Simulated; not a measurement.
# MnPd (P4/mmm): settings compared

One crystal, MnPd, is run at these levels: HSEsol, revPBE, BLYP, r2SCAN; tasks: band structure.

All numbers are computed with an electronic-structure code; they aren't measurements. Logs are shortened: lines on timing, memory, paths and dates and some standing lists are left out, and cuts for length are marked.

### Step 1. The crystal as given

It takes space group P4/mmm (No. 123, tetragonal). Conventional cell: a = 2.877 Å, b = 2.877 Å, c = 3.585 Å, α = 90.00°, β = 90.00°, γ = 90.00°. Pd (site symmetry 4/mmm) has 8 Mn at 2.71 Å and 4 Pd at 2.88 Å as nearest neighbours. Around Mn (site symmetry 4/mmm) lie 8 Pd at 2.71 Å and 4 Mn at 2.88 Å.

### Step 2. Band structure, HSEsol, collinear spin, ferromagnetic start

input.yaml reads:

```yaml
crystal:
  lattice:
    - [2.877, 0.0, 0.0]
    - [0.0, 2.877, 0.0]
    - [0.0, 0.0, 3.585]
  atoms:
    - { symbol: Pd, position: [0.5, 0.5, 0.5] }
    - { symbol: Mn, position: [0.0, 0.0, 0.0], spin: 4.0 }
hamiltonian:
  xc:
    exchange: hjs_pbesol
    correlation: pbesol
    exx: { coeff: 0.25, omega: 0.207 }
  pseudopotentials: { kind: paw }
magnetization:
  spin_polarized: true
kpoints:
  mp_grid: { grid: [5, 5, 4] }
  band_path:
    path:
      - [[0.0, 0.0, 0.0], [0.0, 0.5, 0.0], [0.5, 0.5, 0.0], [0.0, 0.0, 0.0], [0.0, 0.0, 0.5], [0.0, 0.5, 0.5], [0.5, 0.5, 0.5], [0.0, 0.0, 0.5]]
      - [[0.0, 0.5, 0.0], [0.0, 0.5, 0.5]]
      - [[0.5, 0.5, 0.0], [0.5, 0.5, 0.5]]
    npoints: 4
scf:
  occupations: { method: fermi_dirac, width: 0.05 }
  n_extra_bands: 6
output:
  forces: true
  stress: true
  eigenvalues: true
  fatbands: false
  write_density: true
  write_potential: true
  elf: true
  volumetric_format: npy
```

Potentials or basis: built-in PAW.

Command:

```console
> dft run input.yaml --threads 2 --pin off --max-ram 5632MiB --backend cpu --events-out ev --progress --plain --runs-dir out
```

What it wrote:

```text
Warning: output.stress: scf.convergence.dr2_threshold = 1e-7 eV (the SCF's general default) is looser than the 2e-10 eV advised for a printed stress (1e-10 eV for each atom of the cell: 2). What an SCF threshold leaves in a stress goes as its square root, and in the free energy as the threshold itself, and one threshold admits the most on a small cell: of the crystals measured, under no hybrid functional and no lock of the moments, on runs that ended without the residual-converged pass, on stresses that held no estimate of that error, the worst erred by over 100 MPa in a component at 1e-7 eV an atom and by under 5 at 1e-10. Set scf.convergence.dr2_threshold to 2e-10 eV or tighter. The threshold is an SCF's pass mark: one that does not reach it within its budget of iterations ends unconverged, or closes short of it on a stop that the run arms, and scf.convergence.dr2_threshold's page says what that costs each kind of run
Warning: output.stress: scf.exx.energy_threshold = 1e-6 eV is looser than the 2e-8 eV advised for a stress under a hybrid functional (1e-8 eV for each atom of the cell: 2). Every SCF of the exchange loop can meet its threshold on dr2 while the loop round them stops early: no threshold on dr2 bounds what that leaves in the stress. Set scf.exx.energy_threshold to 2e-8 eV or tighter. The threshold is the loop's pass mark: a loop that does not reach it within its budget of cycles ends unconverged, and scf.exx.energy_threshold's page has the law
Warning: RAYON_NUM_THREADS=2 ignored (pool sized by the plan → 2); use --threads N
scf.n_extra_bands = 6 over 17 filled bands (N_el = 33.0): the run solves 23 bands
Engine: dft, x86_64-unknown-linux-gnu
Pseudopotentials: kind: paw
Pseudopotential: Pd, paw, valence charge 18, recommended cutoff 420 eV (normal), Pd.paw
Pseudopotential: Mn, paw, valence charge 15, recommended cutoff 420 eV (normal), Mn.paw
Functional definition: unnamed
  parameter a_1 = 0.25
  parameter omega_1 = 0.207/angstrom
  exchange = pbe_x(mu = 0.12345679012345678) + (-a_1)*hjs_pbesol_x_sr(omega_1) + a_1*exact_x_sr(omega_1)
  correlation = pbe_c(beta = 0.046)
Crystal: 2 atoms, lattice volume = 29.674 Å³
Basis set: ecut = 420 eV, 575 PW (Γ), exchange–correlation on 40×40×48 points (8 copies of the dense FFT grid, shifted against one another)
Bands: 23, of which v1, the nominal top of the filled ones, is band 17 counted from 1 (16 counted from 0)
Symmetry: 16 space group operations
Space group: P4/mmm (ITA 123), of the structure as read, at distance tolerance 3.1e-5 Å
Magnetic group: BNS 123.339 (UNI 999), of the structure as read, at distance tolerance 3.1e-5 Å
k-points: 18 of 100
Non-local potential: Pd, projectors of the file, l = 0: 2, l = 1: 2, l = 2: 2, l = 3: 1
Non-local potential: Mn, projectors of the file, l = 0: 3, l = 1: 2, l = 2: 3, l = 3: 1
PAW form: soft (Blöchl's): semilocal exchange-correlation on the pseudo side does not see the compensation charge
PAW frozen core: Pd, regenerated for the run's functional, and the local potential with it (the file was generated under x = pbe(κ = 0.804, μ = 0.2195149727645171), c = pbe(β = 0.06672455060314922))
PAW frozen core: Mn, regenerated for the run's functional, and the local potential with it (the file was generated under x = pbe(κ = 0.804, μ = 0.2195149727645171), c = pbe(β = 0.06672455060314922))
PAW one-centre angular grid: Pd, 590 points (default); XC on 64 Gauss nodes
PAW one-centre angular grid: Mn, 590 points (default); XC on 64 Gauss nodes
Initial density: superposition of atomic densities (chi_scale 0.1, normalization cell)
Starting moments: Σ|m| = 4 μB on 1 of 2 sites
Initial wavefunctions: pseudopotential atomic-orbital guess
[... 69 lines left out ...]
SCF iter   3: F=-10804.948767 eV  HF=-10804.948767 eV  |F-HF|=1.83e-9  |Δ(HF+E_count)|=  8.46e-10  Δρ=3.87e-6 (↑2.62e-6 ↓3.87e-6)  dr2=3.18e-9  dr2_m=2.16e-9  M=4.767 μB ∫|m|=4.860 μB  ethr=1.52e-11  ⟨swp⟩=3.1  Hψ=1672  notcnv=0  defer=1
SCF 4 converged in 3 iterations: F = -10804.948767 eV  dr2 = 3.18e-9
  Residual-converged pass: ⟨swp⟩=2.5  Hψ=1393  notcnv=0  max |occ|·‖R‖ = 2.4e-6 eV (tolerance 2.4e-6 eV)  dr2=3.20e-9  dr2_m=2.18e-9  dr2_onsite=8.93e-10  max |Δocc| = 5.4e-13
hybrid outer 3: dexx = +1.036e-8 eV, tail = 1.27e-8 eV, Δε = 3.79e-4 eV (about 1.60e-4 eV left of the loop's levels), ΔF = 5.05e-29 eV/Å (tail inf)
NSCF: frozen V_eff on 39 k-points
this state was not tested for a lower state beside it, because the functional holds exact exchange (a hybrid, or Hartree-Fock), whose exchange loop this test does not read (fock_operator); the stability check (scf.self_checks: high) cannot read this state: a pseudopotential is PAW: the check reads norm-conserving sets alone
hybrid SCF converged: 3 outer / 25 inner (+14 warm-up), last move |dexx| = 1.04e-8 eV, tail = 1.27e-8 eV
Magnetization: 4.7671 μB (18.8835 up, 14.1165 down)
Absolute magnetization: 4.8606 μB (∫|ρ↑−ρ↓|, with the PAW one-centre terms)
Spin contamination: 0.1034 ħ² per cell (⟨S²⟩ above its minimum at these occupations)
Per-site moments (μB) at R_I (Å): [(0.3069710028964825, 1.1184472353411168), (4.336408362571899, 1.1184472353411168)]
Free energy (F): -10804.948767 eV
Frozen-core exchange: fock
Harris-Foulkes:  -10804.948767 eV  (|F-HF|=1.83e-9)
Internal energy: -10804.942723 eV  (E = F + TS)
E sigma→0 (E₀):  -10804.945745 eV
Entropy (-TS):   -0.006044 eV (-3.022 meV/atom)
Fermi energy:    16.937033 eV
--- Per-component energies (eV) ---
  E_band       = -478.401026
  E_kinetic    = 816.201447
  E_local      = -3705.873191  (includes V_loc(G=0)·N_el)
  E_nonlocal   = 472.389049
  E_hartree    = 1511.573628
  E_xc         = -224.039767
  E_vxc        = -281.593118  (∫ρ·V_xc dr)
  E_exx        = -137.506163  (= α·E_x^exact, valence–valence)
  E_paw        = -4909.397084  (= ΣΔE_a)
  E_vpaw       = -527.659174  (= ΣTr[D̂ρ^β])
  E_aug_tail   = 0.000193  (compensation charges beyond the density's cutoff)
  E_ewald      = -4627.888324
  E_core_change = -0.402511  (= ΣΔE_core)
  E_smearing   = -0.006044  (= −TS)
  E_closure    = 0.000000  (closes the sum)
  Σ components = -10804.948767   (vs F -10804.948767, Δ=-1.82e-12)
--- Forces (eV/Å), atoms counted from 1 ---
  atom   1  Pd     0.00000000     0.00000000     0.00000000
  atom   2  Mn    -0.00000000     0.00000000     0.00000000
  max |Σ_I F_I| component: 5.66e-29 eV/Å
--- Stress (GPa, compression-positive) ---
        4.503036       0.000000       0.000000
        0.000000       4.503036       0.000000
        0.000000       0.000000      -4.037041
  P = ⅓ Tr σ = 1.6563 GPa (16.563 kbar)
--- Band table (eV; the first three rows and the last of 36) ---
  k-point 0 ↑: bands = ["-71.9804", "-70.0198", "-37.5025", "-37.4393", "-37.4393", "-36.4345", "-36.2800", "-36.2800", "8.0691", "10.0934", "10.3157", "12.1613", "12.1613", "13.0086", "13.0226", "14.0184", "15.2140", "15.3380", "15.3380", "21.3296", "28.2284", "28.2284", "28.7618"]
  k-point 1 ↑: bands = ["-71.9799", "-70.0201", "-37.4923", "-37.4351", "-37.4351", "-36.4545", "-36.2840", "-36.2840", "8.9958", "10.4688", "10.6524", "12.4094", "12.4094", "12.5920", "13.1408", "13.7905", "14.7201", "14.7201", "15.0577", "18.0402", "29.8344", "29.8344", "32.3723"]
  k-point 2 ↑: bands = ["-71.9793", "-70.0204", "-37.4812", "-37.4309", "-37.4309", "-36.4741", "-36.2880", "-36.2880", "10.5672", "10.8680", "11.3264", "11.8252", "12.8532", "12.8532", "13.2988", "13.7209", "13.9429", "13.9429", "14.7980", "14.8766", "32.7975", "33.5803", "33.5803"]
  k-point 17 ↓: bands = ["-71.5779", "-64.1564", "-36.0131", "-36.0116", "-36.0088", "-31.2097", "-31.2088", "-31.1158", "11.9852", "12.2723", "12.4877", "15.1750", "15.5580", "16.6568", "17.1143", "18.7800", "21.4656", "22.0254", "24.0819", "24.7756", "26.9350", "27.6547", "28.0570"]
```

bands.tsv:

```text
[... 61 lines left out ...]
```

It took 3.5 min on 2 threads of AMD EPYC 7R13 (Zen 3), shared host; peak memory 0.94 GiB.

Results:

| Quantity | Value |
| --- | --- |
| Free energy | -10804.9488 eV |
| Pressure | 1.7 GPa |
| Band gap on the k mesh | none (metal or under the smearing width) |
| Net moment | 4.77 μB per cell |
| Absolute moment | 4.86 μB per cell |
| Site moments | Pd +0.31; Mn +4.34 μB |

Levels at the corners of the path, in eV from the Fermi level:
Spin up:
| point | band 15 | band 16 | band 17 | band 18 | band 19 | band 20 | band 21 | band 22 | band 23 |
| --- | --- | --- | --- | --- | --- | --- | --- | --- | --- |
| Γ | -3.91 | -2.92 | -1.72 | -1.60 | -1.60 | 4.39 | 11.29 | 11.29 | 11.82 |
| X | -4.28 | -3.88 | -3.21 | -2.54 | -0.86 | 1.04 | 12.33 | 12.50 | 13.34 |
| M | -1.97 | -1.53 | -1.53 | -1.09 | 1.38 | 1.38 | 8.26 | 8.80 | 13.09 |
| Γ | -3.91 | -2.92 | -1.72 | -1.60 | -1.60 | 4.39 | 11.29 | 11.29 | 11.82 |
| Z | -3.64 | -3.22 | -2.99 | -2.99 | -2.14 | -2.06 | 15.86 | 16.64 | 16.64 |
| R | -3.04 | -1.79 | -1.70 | -1.57 | -0.47 | 0.10 | 6.16 | 6.36 | 16.75 |
| A | -3.80 | -3.19 | -2.37 | -1.10 | 7.75 | 7.75 | 7.99 | 7.99 | 8.35 |
| Z | -3.64 | -3.22 | -2.99 | -2.99 | -2.14 | -2.06 | 15.86 | 16.64 | 16.64 |
| X | -4.28 | -3.88 | -3.21 | -2.54 | -0.86 | 1.04 | 12.33 | 12.50 | 13.34 |
| R | -3.04 | -1.79 | -1.70 | -1.57 | -0.47 | 0.10 | 6.16 | 6.36 | 16.75 |
| M | -1.97 | -1.53 | -1.53 | -1.09 | 1.38 | 1.38 | 8.26 | 8.80 | 13.09 |
| A | -3.80 | -3.19 | -2.37 | -1.10 | 7.75 | 7.75 | 7.99 | 7.99 | 8.35 |
Spin down:
```csv
point,band 11,band 12,band 13,band 14,band 15,band 16,band 17,band 18
Γ,-4.99,-2.66,-2.66,-1.86,2.57,3.43,4.85,4.88
X,-4.10,-2.91,-2.82,-2.19,1.92,1.96,2.08,3.38
M,-4.41,-4.41,-0.27,2.18,2.18,2.38,4.66,4.69
Γ,-4.99,-2.66,-2.66,-1.86,2.57,3.43,4.85,4.88
Z,-4.56,-2.66,-2.66,-1.75,-1.57,1.72,3.74,3.74
R,-3.19,-2.85,-2.03,0.11,0.48,1.65,2.82,4.40
A,-4.57,-1.65,-0.38,-0.26,0.86,0.86,4.59,5.65
Z,-4.56,-2.66,-2.66,-1.75,-1.57,1.72,3.74,3.74
X,-4.10,-2.91,-2.82,-2.19,1.92,1.96,2.08,3.38
R,-3.19,-2.85,-2.03,0.11,0.48,1.65,2.82,4.40
M,-4.41,-4.41,-0.27,2.18,2.18,2.38,4.66,4.69
A,-4.57,-1.65,-0.38,-0.26,0.86,0.86,4.59,5.65
```

Caveat: the k mesh is coarse (spacing up to 0.44 Å⁻¹), so the values aren't converged, least of all with exact exchange; the magnetic or orbital state may not be the lowest; the PAW data sets come from PBE, with cores solved anew for the run's functional, which leaves a small shift of forces and pressure; the thresholds are loose for stress.

### Step 3. Band structure, revPBE, collinear spin, ferromagnetic start

Edit input.yaml of step 2 so:

```diff
@@ -9,6 +9,3 @@
 hamiltonian:
-  xc:
-    exchange: hjs_pbesol
-    correlation: pbesol
-    exx: { coeff: 0.25, omega: 0.207 }
+  xc: revpbe
   pseudopotentials: { kind: paw }
@@ -17,3 +14,3 @@
 kpoints:
-  mp_grid: { grid: [5, 5, 4] }
+  mp_grid: { grid: [9, 9, 8] }
   band_path:
@@ -23,3 +20,3 @@
       - [[0.5, 0.5, 0.0], [0.5, 0.5, 0.5]]
-    npoints: 4
+    npoints: 14
 scf:
@@ -32,5 +29 @@
   fatbands: false
-  write_density: true
-  write_potential: true
-  elf: true
-  volumetric_format: npy
```

Potentials or basis: built-in PAW.

Command:

```console
> dft run input.yaml --threads 2 --pin off --max-ram 5632MiB --backend cpu --events-out ev --progress --plain --runs-dir out
```

It took 3.5 s on 2 threads of Intel Xeon 6975P-C (Granite Rapids), shared host; peak memory 0.43 GiB.

The run converged. Its results:

* Free energy: -10880.9221 eV
* Pressure: 6.4 GPa
* Band gap on the k mesh: none (metal or under the smearing width)
* Net moment: 4.39 μB per cell
* Absolute moment: 4.49 μB per cell
* Site moments: Pd +0.35; Mn +3.93 μB

Stress tensor (GPa, compression positive):
```
8.15 0.00 0.00
0.00 8.15 0.00
0.00 0.00 3.00
```

Levels at the corners of the path, in eV from the Fermi level:
Spin up:
| point | band 15 | band 16 | band 17 | band 18 | band 19 | band 20 | band 21 | band 22 |
| --- | --- | --- | --- | --- | --- | --- | --- | --- |
| Γ | -2.24 | -1.49 | -0.84 | -0.57 | -0.57 | 3.83 | 10.34 | 10.34 |
| X | -2.60 | -2.22 | -2.04 | -1.81 | 0.10 | 0.82 | 11.41 | 11.63 |
| M | -0.94 | -0.82 | -0.39 | -0.39 | 1.21 | 1.21 | 7.45 | 7.89 |
| Γ | -2.24 | -1.49 | -0.84 | -0.57 | -0.57 | 3.83 | 10.34 | 10.34 |
| Z | -2.04 | -2.04 | -1.81 | -1.75 | -1.57 | -1.56 | 14.96 | 15.43 |
| R | -1.24 | -1.03 | -0.63 | -0.62 | -0.41 | 0.04 | 5.49 | 5.63 |
| A | -1.81 | -1.75 | -1.16 | -0.81 | 7.12 | 7.12 | 7.16 | 7.16 |
| Z | -2.04 | -2.04 | -1.81 | -1.75 | -1.57 | -1.56 | 14.96 | 15.43 |
| X | -2.60 | -2.22 | -2.04 | -1.81 | 0.10 | 0.82 | 11.41 | 11.63 |
| R | -1.24 | -1.03 | -0.63 | -0.62 | -0.41 | 0.04 | 5.49 | 5.63 |
| M | -0.94 | -0.82 | -0.39 | -0.39 | 1.21 | 1.21 | 7.45 | 7.89 |
| A | -1.81 | -1.75 | -1.16 | -0.81 | 7.12 | 7.12 | 7.16 | 7.16 |
Spin down:
```
point  band 12  band 13  band 14  band 15  band 16  band 17
    Γ    -2.32    -2.32    -1.49     0.70     1.57     2.52
    X    -2.76    -2.42    -1.82     0.25     0.38     1.25
    M    -3.93    -0.41     1.01     1.74     1.74     2.53
    Γ    -2.32    -2.32    -1.49     0.70     1.57     2.52
    Z    -2.21    -2.21    -1.53    -1.36     0.00     1.58
    R    -2.48    -1.95     0.10     0.31     0.50     1.03
    A    -1.51    -1.13    -0.42    -0.42    -0.40     2.35
    Z    -2.21    -2.21    -1.53    -1.36     0.00     1.58
    X    -2.76    -2.42    -1.82     0.25     0.38     1.25
    R    -2.48    -1.95     0.10     0.31     0.50     1.03
    M    -3.93    -0.41     1.01     1.74     1.74     2.53
    A    -1.51    -1.13    -0.42    -0.42    -0.40     2.35
```

Caveat: the PAW data sets come from PBE, with cores solved anew for the run's functional, which leaves a small shift of forces and pressure.

(Continued in part 2 of 2.)
